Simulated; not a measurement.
Relaxed free-standing sheet of C:

```xyz
2
Lattice="2.4657 0.0000 0.0000 -1.2329 2.1354 0.0000 0.0000 0.0000 26.0032" Properties=species:S:1:pos:R:3 pbc="T T F"
C     1.2329    0.7118   13.0016
C     0.0000    1.4236   13.0016
```

These are results of DFT PBE+D3(BJ), scalar-relativistic, plane waves, PAW, not measurements. Cutoff 420 eV; k points 18×18×1 on the computed 2-atom cell (Γ-centred); Gaussian smearing, width 0.10 eV; no spin polarisation. No periodic images along c.

```
Band gap on the sampled k points : none (metal or semimetal)
Work function                    : 4.24 eV
```

Path Γ–M–K–Γ, 16 steps a segment, one row in 2; levels in eV from the Fermi level, bands counted among those of the PAW valence electrons:

```tsv
k (1/Å)	point	band 2	band 3	band 4	band 5	band 6	band 7
0.000	Γ	-7.62	-3.05	-3.05	3.26	4.03	4.62
0.184		-7.51	-3.42	-3.25	3.38	4.16	4.75
0.368		-7.18	-4.43	-3.75	3.76	4.54	5.13
0.552		-6.64	-5.84	-4.41	4.39	5.17	5.77
0.736		-7.44	-5.89	-5.06	5.26	6.04	6.67
0.919		-9.10	-5.64	-4.97	5.48	6.38	7.22
1.103		-10.72	-6.07	-3.91	3.79	7.51	7.82
1.287		-12.23	-6.34	-2.88	2.35	7.42	9.37
1.471	M	-13.25	-6.44	-2.36	1.68	7.37	11.11
1.577		-13.22	-6.57	-2.33	1.67	7.56	11.15
1.684		-13.15	-6.96	-2.21	1.64	8.09	11.26
1.790		-13.02	-7.54	-2.02	1.57	8.90	11.43
1.896		-12.85	-8.25	-1.76	1.45	9.92	11.60
2.002		-12.65	-9.01	-1.43	1.25	11.03	11.25
2.108		-12.46	-9.75	-1.02	0.95	10.91	12.09
2.214		-12.38	-10.35	-0.55	0.53	10.69	12.62
2.321	K	-12.61	-10.57	0.00	0.00	10.62	12.87
2.533		-11.67	-10.02	-1.30	1.29	10.75	11.26
2.745		-10.54	-8.97	-2.74	2.81	9.22	9.89
2.958		-9.23	-7.74	-4.12	4.54	7.42	8.21
3.170		-7.78	-6.43	-5.33	5.93	6.37	6.72
3.382		-6.32	-6.24	-5.16	4.76	5.55	6.16
3.595		-7.04	-4.74	-4.07	3.93	4.71	5.30
3.807		-7.48	-3.54	-3.32	3.43	4.20	4.79
4.019	Γ	-7.62	-3.05	-3.05	3.26	4.03	4.62
```

Cost: 1 run of about 0.59 core-minutes, on Intel Xeon Platinum 8259CL (Skylake/Cascade Lake) (shared hosts).